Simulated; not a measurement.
Structures of Mo2C: which is lowest?

Plane-wave DFT with scalar-relativistic PAW potentials, cutoff 420 eV, Γ-centred meshes chosen by cell and gap, Gaussian smearing with energies taken to zero width. Every cell was relaxed (cell and atoms) in a run of its own, within the symmetry of its start. Functional: PBE.

Relaxed structures (starts from databases or built by putting these elements on another compound's sites):
A. P-3m1, 3 atoms in the computed cell, a = 3.059 Å, c = 4.661 Å; sites (symmetry × multiplicity) Mo 3m. × 2, C -3m. × 1; start: built
B. Pbcn, 12 atoms in the computed cell, a = 4.746 Å, b = 6.059 Å, c = 5.222 Å; sites (symmetry × multiplicity) Mo 1 × 8, C .2. × 4; start: database
C. I4_1/amd, 6 atoms in the computed cell, a = 4.299 Å, c = 8.076 Å; sites (symmetry × multiplicity) Mo 2mm. × 8, C -4m2 × 4; start: built
D. Pmn2_1, 6 atoms in the computed cell, a = 3.054 Å, b = 5.490 Å, c = 4.382 Å; sites (symmetry × multiplicity) Mo m.. × 2 + m.. × 2, C m.. × 2; start: built
E. R-3m, 3 atoms in the computed cell, a = 2.991 Å, c = 14.493 Å; sites (symmetry × multiplicity) Mo 3m × 6, C -3m × 3; start: built

Rank them by energy. Could pressure change the order?

| structure | group | E − E(lowest) (meV/atom) | V (Å³/atom) | gap on mesh (eV) |
| --- | --- | --- | --- | --- |
| B | Pbcn | 0.0 | 12.51 | 0.00 |
| A | P-3m1 | 68 | 12.59 | 0.00 |
| E | R-3m | 69 | 12.47 | 0.00 |
| C | I4_1/amd | 72 | 12.44 | 0.00 |
| D | Pmn2_1 | 125 | 12.24 | 0.00 |

B is lowest, 68 meV/atom under A. The two lowest differ in volume by under 3 %, too little for a first-order estimate of what pressure does to that pair (other pairs aren't weighed here); with rigid cells even 3 % in favour of the higher one would need about 29 GPa. Other structures may lie lower than all of these, and vibrations aren't counted.

Run times: 6 timed runs behind this (PBE cell relaxation; inputs of 3 to 12 atoms) took 51 s to 5.1 min of wall time each (median 3.6 min), on one thread of Arm Neoverse V1 or Arm Neoverse V2 (where recorded). Launch command of the longest: `dft run input.yaml --threads 1 --pin off --max-ram 2560MiB --backend cpu --events-out ev --progress --plain --runs-dir out`. Some hosts were shared, and the program was a development build.
